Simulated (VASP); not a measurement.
# RbBH4 (F-43m) in VASP: further runs, part 2 of 2

VASP 6.6.1.

### Step 3. Relaxation of cell and atoms, PBE

This run uses another cell than the first one, of 13.73 Å³/atom, 0.946 times its volume.

Input file INCAR:

```
SYSTEM = RbBH4
  PREC = Accurate
  ENCUT = 600
  EDIFF = 1E-7
  ISMEAR = 0
  SIGMA = 0.02
  LREAL = .FALSE.
  LASPH = .TRUE.
  NELM = 100
  ALGO = Fast
  ISIF = 3
  LWAVE = .FALSE.
  LCHARG = .FALSE.
  GGA = PE
  IBRION = 2
  NSW = 100
  EDIFFG = -0.005
```

Input file KPOINTS:

```
Automatic mesh
0
G
  6 6 6
  0 0 0
```

Input file POSCAR:

```
RbBH4
1.0
    0.0000000000      3.4532402200      3.4532402200
    3.4532402200      0.0000000000      3.4532402200
    3.4532402200      3.4532402200      0.0000000000
Rb B H
1 1 4
Direct
    0.0000000000      0.0000000000      0.0000000000
    0.5000000000      0.5000000000      0.5000000000
    0.6024152000      0.6024152000      0.6024152000
    0.1927544000      0.6024152000      0.6024152000
    0.6024152000      0.6024152000      0.1927544000
    0.6024152000      0.1927544000      0.6024152000
```

Potentials or basis: VASP PAW PBE potentials, release 64 (Rb_sv, B, H).

Launch:

```sh
$ cat potpaw_PBE.64/Rb_sv/POTCAR potpaw_PBE.64/B/POTCAR potpaw_PBE.64/H/POTCAR > POTCAR
$ mpirun -np 1 vasp_std > vasp.out
```

It took 83 s on 1 thread of Intel Xeon Platinum 8559C (Emerald Rapids), shared host; peak memory 0.26 GiB.

The run converged. Its results:

```yaml
Free_energy: -23.5595 eV
Relaxed_volume: 14.47 Å³/atom
Relaxed_cell: a = 4.970 Å, b = 4.970 Å, c = 4.970 Å, α = 60.00°, β = 60.00°, γ = 60.00°
Space_group_after_relaxing_to_0.05_Å: F-43m (No. 216)
Energy_gained_by_relaxing: 1.8 meV/atom
Ionic_steps: 6
Pressure_after_relaxing: 0.0 GPa
Largest_force_after_relaxing: 0.005 eV/Å
Band_gap_on_the_k_mesh: 6.10 eV, indirect (least direct gap 6.15 eV)
```

Forces in eV/Å, atoms in the order of the input:
```
Rb   0.000  0.000  0.000
B    0.000  0.000  0.000
H    0.003  0.003  0.003
H    0.003 -0.003 -0.003
H   -0.003 -0.003  0.003
H   -0.003  0.003 -0.003
```

Step by step:
```
step  energy change (eV)  largest force (eV/Å)  pressure (GPa)  volume (Å³)
   1              0.0000                0.0843            1.00        82.36
   2             -0.0041                0.0871            0.32        83.38
   3             -0.0042                0.1021            0.26        83.47
   4             -0.0064                0.0828            0.21        84.08
   5             -0.0104                0.0239            0.08        85.93
   6             -0.0109                0.0048            0.02        86.83
```

Final structure:
```
CELL_PARAMETERS angstrom
0.00000 3.51458 3.51458
3.51458 0.00000 3.51458
3.51458 3.51458 0.00000
ATOMIC_POSITIONS crystal
Rb 0.00000 0.00000 0.00000
B 0.50000 0.50000 0.50000
H 0.60112 0.60112 0.60112
H 0.19665 0.60112 0.60112
H 0.60112 0.60112 0.19665
H 0.60112 0.19665 0.60112
```

Levels at points of the mesh, in eV from the valence-band top:
```tsv
k point	band 5	band 6	band 7	band 8	band 9	band 10	band 11	band 12
(0.00, 0.00, 0.00)	-5.59	0.00	0.00	0.00	6.15	7.65	7.65	7.65
(0.50, 0.00, 0.00)	-4.98	-0.97	-0.22	-0.22	7.25	8.31	9.70	9.70
(0.50, 0.50, 0.00)	-5.25	-0.69	-0.11	-0.11	6.10	8.21	9.65	10.23
```

A k mesh can miss the band edges. PBE gaps usually lie below the measured ones, often by a third to a half.

### Step 4. Single point, PBE (cell and atoms relaxed tightly for response)

Input file INCAR:

```
ALGO     = Normal         # electronic algorithm
EDIFF    = 1E-7           # SCF threshold, eV
ENCUT    = 520            # plane-wave cutoff, eV
GGA      = PE             # functional
ISIF     = 2              # what is computed and relaxed
ISMEAR   = 0              # smearing method
LASPH    = True           # aspherical terms in the spheres
LCHARG   = False          # write CHGCAR
LREAL    = False          # projectors in reciprocal space
LWAVE    = False          # write WAVECAR
NBANDS   = 17             # bands
NELM     = 100            # most SCF steps
PREC     = Accurate       # precision mode
SIGMA    = 0.01           # smearing width, eV
```

Input file KPOINTS:

```
k-points
0
Gamma
  6 6 6
```

Input file POSCAR:

```
RbBH4
1.0
    0.0000000000      3.5171841719      3.5171841719
    3.5171841719      0.0000000000      3.5171841719
    3.5171841719      3.5171841719      0.0000000000
Rb B H
1 1 4
Direct
    0.0000000000      0.0000000000      0.0000000000
    0.5000000000      0.5000000000      0.5000000000
    0.6010424221      0.6010424221      0.6010424221
    0.1968727337      0.6010424221      0.6010424221
    0.6010424221      0.6010424221      0.1968727337
    0.6010424221      0.1968727337      0.6010424221
```

Launch:

```sh
$ cat potpaw_PBE.64/Rb_sv/POTCAR potpaw_PBE.64/B/POTCAR potpaw_PBE.64/H/POTCAR > POTCAR
$ mpirun -np 1 vasp_std > vasp.out
```

It took 18 s on 1 thread of Intel Xeon Platinum 8559C (Emerald Rapids), shared host; peak memory 0.24 GiB.

The run converged. Its results:

* Free energy: -23.5573 eV
* Pressure: -0.1 GPa
* Largest force: 0.010 eV/Å
* Band gap on the k mesh: 6.10 eV, indirect (least direct gap 6.14 eV)

Forces on the atoms (eV/Å):
```
Rb   0.000  0.000  0.000
B    0.000  0.000  0.000
H    0.006  0.006  0.006
H    0.006 -0.006 -0.006
H   -0.006 -0.006  0.006
H   -0.006  0.006 -0.006
```

Levels at points of the mesh, in eV from the valence-band top:
```
           k point  band 4  band 5  band 6  band 7  band 8  band 9  band 10  band 11  band 12  band 13
(0.00, 0.00, 0.00)   -7.82   -5.58    0.00    0.00    0.00    6.14     7.64     7.64     7.64     9.13
(0.50, 0.00, 0.00)   -7.83   -4.98   -0.96   -0.22   -0.22    7.24     8.30     9.69     9.69    10.04
(0.50, 0.50, 0.00)   -7.88   -5.25   -0.68   -0.11   -0.11    6.10     8.20     9.63    10.22    10.72
```

A k mesh can miss the band edges.

### Step 5. Relaxation of cell and atoms, PBE (cell and atoms relaxed tightly for response)

Input file INCAR:

```
  ALGO = Normal
  EDIFF = 1E-6
  EDIFFG = -0.001
  ENCUT = 600
  GGA = PE
  IBRION = 2
  ISIF = 3
  ISMEAR = 0
  LASPH = True
  LCHARG = False
  LREAL = False
  LWAVE = False
  NELM = 100
  NSW = 80
  PREC = Accurate
  SIGMA = 0.01
```

KPOINTS is that of step 4.

POSCAR is that of step 4.

Launch:

```sh
$ cat potpaw_PBE.64/Rb_sv/POTCAR potpaw_PBE.64/B/POTCAR potpaw_PBE.64/H/POTCAR > POTCAR
$ mpirun -np 1 vasp_std > vasp.out
```

Wall time 20 s (1 thread of Intel Xeon Platinum 8559C (Emerald Rapids), shared host); peak memory 0.25 GiB.

It converged, with:

| Item | Value |
| --- | --- |
| Free energy | -23.5608 eV |
| Relaxed volume | 14.50 Å³/atom |
| Relaxed cell | a = 4.974 Å, b = 4.974 Å, c = 4.974 Å, α = 60.00°, β = 60.00°, γ = 60.00° |
| Space group after relaxing (to 0.05 Å) | F-43m (No. 216) |
| Energy gained by relaxing | 0.0 meV/atom |
| Ionic steps | 3 |
| Pressure after relaxing | 0.0 GPa |
| Band gap on the k mesh | 6.10 eV, indirect (least direct gap 6.14 eV) |

Final structure:
```
Rb B H
1.0
     0.00000    3.51732    3.51732
     3.51732    0.00000    3.51732
     3.51732    3.51732    0.00000
Rb B H
1 1 4
Direct
  0.00000 0.00000 0.00000
  0.50000 0.50000 0.50000
  0.60106 0.60106 0.60106
  0.19683 0.60106 0.60106
  0.60106 0.60106 0.19683
  0.60106 0.19683 0.60106
```

Levels at points of the mesh, in eV from the valence-band top:
```tsv
k point	band 4	band 5	band 6	band 7	band 8	band 9	band 10	band 11	band 12
(0.00, 0.00, 0.00)	-7.82	-5.58	0.00	0.00	0.00	6.14	7.64	7.64	7.64
(0.50, 0.00, 0.00)	-7.83	-4.98	-0.97	-0.22	-0.22	7.24	8.30	9.69	9.69
(0.50, 0.50, 0.00)	-7.88	-5.25	-0.68	-0.11	-0.11	6.10	8.20	9.63	10.22
```

A k mesh can miss the band edges.

### Step 6. Single point, PBE

Input file INCAR:

```
  PREC = Accurate
  ENCUT = 520
  EDIFF = 1E-6
  ISMEAR = 0
  SIGMA = 0.01
  LREAL = F
  LASPH = T
  NELM = 100
  ALGO = Normal
  ISIF = 2
  LWAVE = F
  LCHARG = F
  GGA = PE
  NBANDS = 17
```

Input file KPOINTS:

```
Automatic mesh
0
Gamma
  6 6 6
```

POSCAR is that of step 5.

Potentials or basis: VASP PAW PBE potentials, release 64 (Rb_sv, B, H).

Launch:

```sh
$ cat potpaw_PBE.64/Rb_sv/POTCAR potpaw_PBE.64/B/POTCAR potpaw_PBE.64/H/POTCAR > POTCAR
$ mpirun -np 1 vasp_std > vasp.out
```

It took 18 s on 1 thread of Intel Xeon Platinum 8559C (Emerald Rapids), shared host; peak memory 0.24 GiB.

It converged, with:

| Property | Result |
| --- | --- |
| Free energy | -23.5573 eV |
| Pressure | -0.1 GPa |
| Largest force | 0.010 eV/Å |
| Band gap on the k mesh | 6.10 eV, indirect (least direct gap 6.14 eV) |

Forces in eV/Å, atoms in the order of the input:
```
Rb   0.000  0.000  0.000
B    0.000  0.000  0.000
H    0.006  0.006  0.006
H    0.006 -0.006 -0.006
H   -0.006 -0.006  0.006
H   -0.006  0.006 -0.006
```

Levels at points of the mesh, in eV from the valence-band top:
| k point | band 5 | band 6 | band 7 | band 8 | band 9 | band 10 | band 11 | band 12 |
| --- | --- | --- | --- | --- | --- | --- | --- | --- |
| (0.00, 0.00, 0.00) | -5.58 | 0.00 | 0.00 | 0.00 | 6.14 | 7.64 | 7.64 | 7.64 |
| (0.50, 0.00, 0.00) | -4.98 | -0.96 | -0.22 | -0.22 | 7.24 | 8.30 | 9.69 | 9.69 |
| (0.50, 0.50, 0.00) | -5.25 | -0.68 | -0.11 | -0.11 | 6.10 | 8.20 | 9.63 | 10.22 |

A k mesh can miss the band edges. Expect the measured gap to be larger: semilocal functionals such as PBE lack the derivative discontinuity.

### Step 7. Summary

```tsv
task	cell	cutoff (eV)	smearing	gap on the mesh (eV)	pressure (GPa)	relaxed volume (Å³/atom)	largest force (eV/Å)
single point	F-43m, 14.5 Å³/atom	520	gaussian 0.02 eV	6.10	-0.1	-	0.01
relaxation of cell and atoms	relaxed	600	gaussian 0.02 eV	6.10	0.0	14.47	-
single point	cell and atoms relaxed tightly for response	520	gaussian 0.01 eV	6.10	-0.1	-	0.01
relaxation of cell and atoms	relaxed from: cell and atoms relaxed tightly for response	600	gaussian 0.01 eV	6.10	0.0	14.50	-
single point	F-43m, 14.5 Å³/atom	520	gaussian 0.01 eV	6.10	-0.1	-	0.01
```

Alike in all rows: level PBE; potentials or basis VASP PAW PBE potentials, release 64 (Rb_sv, B, H); no spin polarisation; k mesh 6 × 6 × 6.

Total energies depend on the potentials used, so only differences within one code and one set of settings carry meaning.
